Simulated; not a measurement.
# LaGe2 (I4_1/amd): convergence with wavefunction cutoff

Aim: find how far wavefunction cutoff must go before the results for LaGe2 settle, at PBEsol. This setting moves, with any that are tied to it; all else stays.

Everything below comes from runs of the program. Logs are shortened: lines on timing, memory, paths and dates and some standing lists are left out, and cuts for length are marked.

## 1. The crystal as given

Symmetry: I4_1/amd, No. 141, tetragonal system. The conventional cell has a = 4.321 Å, b = 4.321 Å, c = 15.681 Å, α = 90.00°, β = 90.00°, γ = 90.00°. La (site symmetry -4m2) is surrounded by 12 Ge at 3.32 to 3.41 Å. Ge (site symmetry 2mm) has 3 Ge at 2.54 to 2.58 Å as nearest neighbours.

The cell comes from a database or a generator and needn't be the stable form of this composition.

## 2. With wavefunction cutoff 200 eV

input.yaml

```yaml
crystal:
  lattice:
    - [-2.160492, 2.160492, 7.840547]
    - [2.160492, -2.160492, 7.840547]
    - [2.160492, 2.160492, -7.840547]
  atoms:
    - { symbol: La, position: [0.5, 0.5, 0.0] }
    - { symbol: La, position: [0.25, 0.75, 0.5] }
    - { symbol: Ge, position: [0.917876, 0.917876, 0.0] }
    - { symbol: Ge, position: [0.832124, 0.332124, 0.5] }
    - { symbol: Ge, position: [0.082124, 0.082124, 0.0] }
    - { symbol: Ge, position: [0.667876, 0.167876, 0.5] }
hamiltonian:
  xc: pbesol
  pseudopotentials: { kind: paw }
kpoints:
  mp_grid: { grid: [7, 7, 7] }
scf:
  occupations: { method: fermi_dirac, width: 0.1 }
output:
  forces: true
  stress: true
  eigenvalues: true
basis:
  ecutwfc: "200 eV"
```

Potentials or basis: built-in PAW.

Launch:

```console
$ dft run input.yaml --threads 2 --pin off --max-ram 5632MiB --backend cpu --events-out ev --progress --plain --runs-dir out
```

Output:

```text
Warning: basis.ecutwfc = 200 eV is below the records' recommended 420 eV, and the density's cutoff is lower with it unless basis.ecutrho_ratio is high enough to keep the records' density cutoff: compare with a run at a higher cutoff
Warning: RAYON_NUM_THREADS=2 ignored (pool sized by the plan → 2); use --threads N
basis.fft_grid_basis auto: the FFT boxes are laid along the combinations [[1, 0, 1], [0, 1, 1], [0, 0, 1]] of the cell's own vectors, 4.321, 4.321 and 8.415 Å long. The dense box has 20×20×40 points. Along the cell's own vectors, as sized, it would have 40×40×40, 4.00 times as many. Of the 16 symmetry operations that the crystal satisfies within crystal.symmetry.tolerance (time reversal apart; of a slab, those that keep its plane) the dense box along the cell's own vectors carries 16, and the one as laid loses 12 of those. basis.fft_grid_basis: typed keeps the cell's own vectors: state it where this run's energies or levels are differenced outside the engine with another run's, or held beside a run that keeps those vectors.
Engine: dft, aarch64-unknown-linux-gnu
Pseudopotentials: kind: paw
Pseudopotential: La, paw, valence charge 11, recommended cutoff 420 eV (normal), La.paw
Pseudopotential: Ge, paw, valence charge 14, recommended cutoff 420 eV (normal), Ge.paw
Functional definition: PBEsol
  exchange = pbesol_x
  correlation = pbesol_c
Crystal: 6 atoms, lattice volume = 146.390 Å³
Basis set: ecut = 200 eV, 887 PW (Γ), FFT grids on a1+a3, a2+a3, a3, exchange–correlation on 40×40×80 points (8 copies of the dense FFT grid, shifted against one another)
Bands: 47, of which v1, the nominal top of the filled ones, is band 39 counted from 1 (38 counted from 0)
Symmetry: 16 space group operations
Space group: I41/amd (ITA 141), of the structure as read, at distance tolerance 5.3e-5 Å
k-points: 40 of 343
Non-local potential: La, projectors of the file, l = 0: 3, l = 1: 2, l = 2: 2, l = 3: 3
Non-local potential: Ge, projectors of the file, l = 0: 2, l = 1: 2, l = 2: 3, l = 3: 1
PAW form: soft (Blöchl's): semilocal exchange-correlation on the pseudo side does not see the compensation charge
PAW frozen core: La, regenerated for the run's functional, and the local potential with it (the file was generated under x = pbe(κ = 0.804, μ = 0.2195149727645171), c = pbe(β = 0.06672455060314922))
PAW frozen core: Ge, regenerated for the run's functional, and the local potential with it (the file was generated under x = pbe(κ = 0.804, μ = 0.2195149727645171), c = pbe(β = 0.06672455060314922))
PAW one-centre angular grid: La, 590 points (default); XC on 64 Gauss nodes
PAW one-centre angular grid: Ge, 590 points (default); XC on 64 Gauss nodes
Initial density: superposition of atomic densities (neutral atoms: chi_scale 0, normalization atom), corrected by the library's trained network
Initial wavefunctions: pseudopotential atomic-orbital guess
Functional: x = pbesol(κ = 0.804, μ = 0.12345679012345678), c = pbesol(β = 0.046)
SCF iter   1: F=—  HF=-29312.022684 eV  |F-HF|=—  |Δ(HF+E_count)|=         —  Δρ=4.07e-2  dr2=9.94e-1  ethr=1.77e-3  ⟨swp⟩=5.1  Hψ=7684  notcnv=0
preconditioner: auto → Kerker (q_TF=auto, 2.457 Å⁻¹)  [metal: Δε(μ)=0.037 eV  Ē_g=18.857 eV  σ=0.100 eV  W_gap=0.09  n_scr=34 (ndim 8)  ℏωp=26.4 eV  f_vac=0.007  D(μ)=1.81/eV (n_scr^D=2)]
SCF iter   2: F=—  HF=-29305.265849 eV  |F-HF|=—  |Δ(HF+E_count)|=    6.76e0  Δρ=1.02e-2  dr2=2.21e-1  ethr=1.27e-3  ⟨swp⟩=3.7  Hψ=4677  notcnv=0  defer=1
SCF iter   3: F=—  HF=-29304.987985 eV  |F-HF|=—  |Δ(HF+E_count)|=   2.78e-1  Δρ=8.97e-3  dr2=1.32e-1  ethr=2.84e-4  ⟨swp⟩=2.9  Hψ=3760  notcnv=0  defer=1
SCF iter   4: F=—  HF=-29304.936105 eV  |F-HF|=—  |Δ(HF+E_count)|=   5.19e-2  Δρ=1.56e-3  dr2=3.05e-3  ethr=1.69e-4  ⟨swp⟩=2.6  Hψ=2722  notcnv=0  defer=1
SCF iter   5: F=—  HF=-29304.934822 eV  |F-HF|=—  |Δ(HF+E_count)|=   1.28e-3  Δρ=2.37e-4  dr2=3.54e-5  ethr=3.91e-6  ⟨swp⟩=2.0  Hψ=3390  notcnv=0  defer=1
SCF iter   6: F=—  HF=-29304.934738 eV  |F-HF|=—  |Δ(HF+E_count)|=   8.42e-5  Δρ=3.79e-5  dr2=2.81e-6  ethr=4.53e-8  ⟨swp⟩=2.0  Hψ=3408  notcnv=0  defer=1
SCF iter   7: F=—  HF=-29304.934737 eV  |F-HF|=—  |Δ(HF+E_count)|=   6.76e-7  Δρ=9.64e-6  dr2=2.21e-7  ethr=3.60e-9  ⟨swp⟩=2.0  Hψ=2632  notcnv=0  defer=1
SCF iter   8: F=-29304.934737 eV  HF=-29304.934737 eV  |F-HF|=3.68e-9  |Δ(HF+E_count)|=   4.14e-8  Δρ=2.11e-6  dr2=1.06e-8  ethr=1.28e-10  ⟨swp⟩=9.0  Hψ=7071  notcnv=0
SCF 1 converged in 8 iterations: F = -29304.934737 eV  dr2 = 1.06e-8
SCF converged after 8 iterations
Free energy (F): -29304.934737 eV
Harris-Foulkes:  -29304.934737 eV  (|F-HF|=3.68e-9)
Internal energy: -29304.869208 eV  (E = F + TS)
E sigma→0 (E₀):  -29304.901973 eV
Entropy (-TS):   -0.065529 eV (-10.921 meV/atom)
Fermi energy:    11.054637 eV
--- Per-component energies (eV) ---
  E_band       = -699.795076
  E_kinetic    = 866.659421
  E_local      = -10445.755605  (includes V_loc(G=0)·N_el)
  E_nonlocal   = 2030.459797
  E_hartree    = 4576.084134
  E_xc         = -581.414564
  E_vxc        = -559.073403  (∫ρ·V_xc dr)
  E_paw        = -18727.722916  (= ΣΔE_a)
  E_vpaw       = -1744.213344  (= ΣTr[D̂ρ^β])
  E_aug_tail   = -0.037132  (compensation charges beyond the density's cutoff)
  E_ewald      = -7027.153108
  E_core_change = 4.010764  (= ΣΔE_core)
  E_smearing   = -0.065529  (= −TS)
  E_closure    = 0.000000  (closes the sum)
  Σ components = -29304.934737   (vs F -29304.934737, Δ=0.00e0)
--- Forces (eV/Å), atoms counted from 1 ---
  atom   1  La     0.00000000    -0.00000000     0.00000000
  atom   2  La     0.00000000    -0.00000000     0.00000000
  atom   3  Ge     0.00000000     0.00000000    -0.12580430
  atom   4  Ge     0.00000000    -0.00000000     0.12580430
  atom   5  Ge    -0.00000000     0.00000000     0.12580430
  atom   6  Ge    -0.00000000     0.00000000    -0.12580430
  max |Σ_I F_I| component: 2.78e-17 eV/Å
--- Stress (GPa, compression-positive) ---
       -0.628337      -0.000000       0.000000
       -0.000000      -0.628337       0.000000
        0.000000       0.000000      -1.827045
  P = ⅓ Tr σ = -1.0279 GPa (-10.279 kbar)
--- Band table (eV; the first three rows and the last of 40) ---
  k-point 0: bands = ["-21.9323", "-21.9078", "-17.3115", "-17.3115", "-17.2907", "-17.2907", "-17.2497", "-17.1462", "-17.1311", "-17.0648", "-16.9387", "-16.9308", "-16.9177", "-16.8962", "-16.8962", "-16.8100", "-16.8083", "-16.8083", "-16.7732", "-16.7682", "-16.6854", "-16.5577", "-5.8661", "-5.5178", "-5.5178", "-5.5024", "-5.4992", "-5.4992", "-0.4114", "1.5016", "2.6132", "7.2552", "8.2395", "8.3741", "8.3741", "9.3606", "9.3606", "10.3858", "10.4952", "10.5287", "12.2870", "12.7548", "12.7548", "13.1799", "13.1799", "13.1909", "13.7169"]
  k-point 1: bands = ["-21.9416", "-21.9410", "-17.4476", "-17.4450", "-17.4305", "-17.3758", "-17.3560", "-17.3320", "-17.3193", "-17.2620", "-17.2492", "-17.2439", "-17.2189", "-17.1839", "-17.1384", "-17.1357", "-17.0900", "-17.0645", "-17.0106", "-16.9632", "-16.9517", "-16.9239", "-5.8245", "-5.6120", "-5.5885", "-5.5807", "-5.5568", "-5.5060", "-0.0882", "1.5607", "2.7216", "6.2123", "7.2945", "8.2030", "8.6367", "9.3250", "9.4238", "10.7277", "10.8056", "10.9962", "11.4507", "12.2091", "12.2118", "13.3175", "13.3859", "13.4333", "13.6890"]
  k-point 2: bands = ["-21.9398", "-21.9320", "-17.5148", "-17.4609", "-17.4399", "-17.4393", "-17.4207", "-17.3562", "-17.3064", "-17.3005", "-17.2605", "-17.2294", "-17.2273", "-17.2107", "-17.2085", "-17.1980", "-17.1913", "-17.1803", "-17.1314", "-17.1158", "-17.1010", "-17.0307", "-5.7362", "-5.7326", "-5.6848", "-5.6795", "-5.6543", "-5.5175", "0.5499", "1.8772", "2.3803", "5.0070", "6.9241", "7.4914", "8.2154", "9.2671", "9.6524", "9.8533", "10.3658", "11.4773", "11.9972", "12.6780", "13.4019", "13.5951", "13.8193", "13.8515", "13.8730"]
  k-point 39: bands = ["-21.9426", "-21.9348", "-17.4885", "-17.4493", "-17.3927", "-17.3544", "-17.3006", "-17.2724", "-17.2429", "-17.2306", "-17.2210", "-17.2176", "-17.1809", "-17.1552", "-17.1504", "-17.1086", "-17.0210", "-16.9992", "-16.9858", "-16.9612", "-16.9196", "-16.8364", "-5.7175", "-5.6957", "-5.5993", "-5.5465", "-5.5388", "-5.4839", "0.3331", "0.4057", "4.3892", "4.7185", "7.5390", "8.3322", "8.9635", "9.3461", "9.5245", "10.5458", "11.0738", "11.3846", "12.1449", "12.2230", "12.6559", "13.3635", "13.4968", "13.5931", "13.7434"]
```

Run time: 3.4 s. Hardware: 2 threads of Arm Neoverse V2, shared host; peak memory 0.38 GiB.

Results:

* Free energy: -29304.9347 eV
* Pressure: -1.0 GPa
* Largest force: 0.126 eV/Å
* Band gap on the k mesh: none (metal or under the smearing width)

## 3. With wavefunction cutoff 250 eV

Edit input.yaml of step 2 so:

```diff
@@ -24,2 +24,2 @@
 basis:
-  ecutwfc: "200 eV"
+  ecutwfc: "250 eV"
```

Potentials or basis: built-in PAW.

Launch:

```console
$ dft run input.yaml --threads 2 --pin off --max-ram 5632MiB --backend cpu --events-out ev --progress --plain --runs-dir out
```

It took 4.4 s on 2 threads of Arm Neoverse V2, shared host; peak memory 0.41 GiB.

What came out:

| Property | Result |
| --- | --- |
| Free energy | -29335.4721 eV |
| Pressure | -3.3 GPa |
| Largest force | 0.046 eV/Å |
| Band gap on the k mesh | none (metal or under the smearing width) |

## 4. With wavefunction cutoff 300 eV

Edit input.yaml of step 3 so:

```diff
@@ -24,2 +24,2 @@
 basis:
-  ecutwfc: "250 eV"
+  ecutwfc: "300 eV"
```

Launch:

```console
$ dft run input.yaml --threads 2 --pin off --max-ram 5632MiB --backend cpu --events-out ev --progress --plain --runs-dir out
```

Run time: 5.6 s. Hardware: 2 threads of Arm Neoverse V2, shared host; peak memory 0.44 GiB.

What came out:

* Free energy: -29340.3327 eV
* Pressure: -3.0 GPa
* Largest force: 0.040 eV/Å
* Band gap on the k mesh: none (metal or under the smearing width)

## 5. With wavefunction cutoff 350 eV

Edit input.yaml of step 4 so:

```diff
@@ -24,2 +24,2 @@
 basis:
-  ecutwfc: "300 eV"
+  ecutwfc: "350 eV"
```

Launch:

```console
$ dft run input.yaml --threads 2 --pin off --max-ram 5632MiB --backend cpu --events-out ev --progress --plain --runs-dir out
```

It took 6.9 s on 2 threads of Arm Neoverse V2, shared host; peak memory 0.48 GiB.

Results:

```
Free energy            : -29340.8917 eV
Pressure               : -3.1 GPa
Largest force          : 0.039 eV/Å
Band gap on the k mesh : none (metal or under the smearing width)
```

## 6. With wavefunction cutoff 400 eV

Edit input.yaml of step 5 so:

```diff
@@ -24,2 +24,2 @@
 basis:
-  ecutwfc: "350 eV"
+  ecutwfc: "400 eV"
```

Potentials or basis: built-in PAW.

Launch:

```console
$ dft run input.yaml --threads 2 --pin off --max-ram 5632MiB --backend cpu --events-out ev --progress --plain --runs-dir out
```

It took 8 s on 2 threads of Arm Neoverse V2, shared host; peak memory 0.52 GiB.

Results (log left out):

```yaml
Free_energy: -29340.9288 eV
Pressure: -3.1 GPa
Largest_force: 0.039 eV/Å
Band_gap_on_the_k_mesh: none (metal or under the smearing width)
```

## 7. With wavefunction cutoff 450 eV

Edit input.yaml of step 6 so:

```diff
@@ -24,2 +24,2 @@
 basis:
-  ecutwfc: "400 eV"
+  ecutwfc: "450 eV"
```

Launch:

```console
$ dft run input.yaml --threads 2 --pin off --max-ram 5632MiB --backend cpu --events-out ev --progress --plain --runs-dir out
```

Wall time 10 s (2 threads of Arm Neoverse V2, shared host); peak memory 0.55 GiB.

The run converged. Its results:

```
Free energy            : -29340.9318 eV
Pressure               : -3.1 GPa
Largest force          : 0.039 eV/Å
Band gap on the k mesh : none (metal or under the smearing width)
```

## 8. With wavefunction cutoff 500 eV

Edit input.yaml of step 7 so:

```diff
@@ -24,2 +24,2 @@
 basis:
-  ecutwfc: "450 eV"
+  ecutwfc: "500 eV"
```

Launch:

```console
$ dft run input.yaml --threads 2 --pin off --max-ram 5632MiB --backend cpu --events-out ev --progress --plain --runs-dir out
```

Run time: 11 s. Hardware: 2 threads of Arm Neoverse V2, shared host; peak memory 0.6 GiB.

Results (log left out):

| Property | Result |
| --- | --- |
| Free energy | -29340.9343 eV |
| Pressure | -3.1 GPa |
| Largest force | 0.039 eV/Å |
| Band gap on the k mesh | none (metal or under the smearing width) |

## 9. With wavefunction cutoff 600 eV

Edit input.yaml of step 8 so:

```diff
@@ -24,2 +24,2 @@
 basis:
-  ecutwfc: "500 eV"
+  ecutwfc: "600 eV"
```

Potentials or basis: built-in PAW.

Launch:

```console
$ dft run input.yaml --threads 2 --pin off --max-ram 5632MiB --backend cpu --events-out ev --progress --plain --runs-dir out
```

It took 14 s on 2 threads of Arm Neoverse V2, shared host; peak memory 0.71 GiB.

The run converged. Its results:

```
Free energy            : -29340.9354 eV
Pressure               : -3.1 GPa
Largest force          : 0.039 eV/Å
Band gap on the k mesh : none (metal or under the smearing width)
```

## 10. With wavefunction cutoff 800 eV

Edit input.yaml of step 9 so:

```diff
@@ -24,2 +24,2 @@
 basis:
-  ecutwfc: "600 eV"
+  ecutwfc: "800 eV"
```

Launch:

```console
$ dft run input.yaml --threads 2 --pin off --max-ram 5632MiB --backend cpu --events-out ev --progress --plain --runs-dir out
```

Run time: 21 s. Hardware: 2 threads of Arm Neoverse V2, shared host; peak memory 0.91 GiB.

Results (log left out):

* Free energy: -29340.9360 eV
* Pressure: -3.1 GPa
* Largest force: 0.039 eV/Å
* Band gap on the k mesh: none (metal or under the smearing width)

## 11. Result

```tsv
wavefunction cutoff	energy less the tightest run, at zero smearing (meV/atom)	pressure (GPa)	largest force (eV/Å)	SCF cycles	CPU time (s)	peak memory (GiB)
200 eV	5999.49	-1.03	0.126	8	6.5	0.38
250 eV	910.45	-3.29	0.046	7	8.7	0.41
300 eV	100.54	-3.02	0.040	7	11	0.44
350 eV	7.38	-3.12	0.039	7	14	0.48
400 eV	1.20	-3.12	0.039	7	16	0.52
450 eV	0.71	-3.12	0.039	7	20	0.55
500 eV	0.29	-3.12	0.039	7	21	0.6
600 eV	0.11	-3.12	0.039	7	27	0.71
800 eV	0.00	-3.12	0.039	7	41	0.91
```

Against the tightest run, the energy stays within 1 meV/atom from 450 eV on; the pressure stays within 0.1 GPa from 350 eV on; the largest force stays within 0.005 eV/Å from 300 eV on. The tightest run that finished is the yardstick and may itself not be fully converged.

Caveats: the PAW data sets come from PBE, with cores solved anew for the run's functional, which leaves a small shift of forces and pressure.
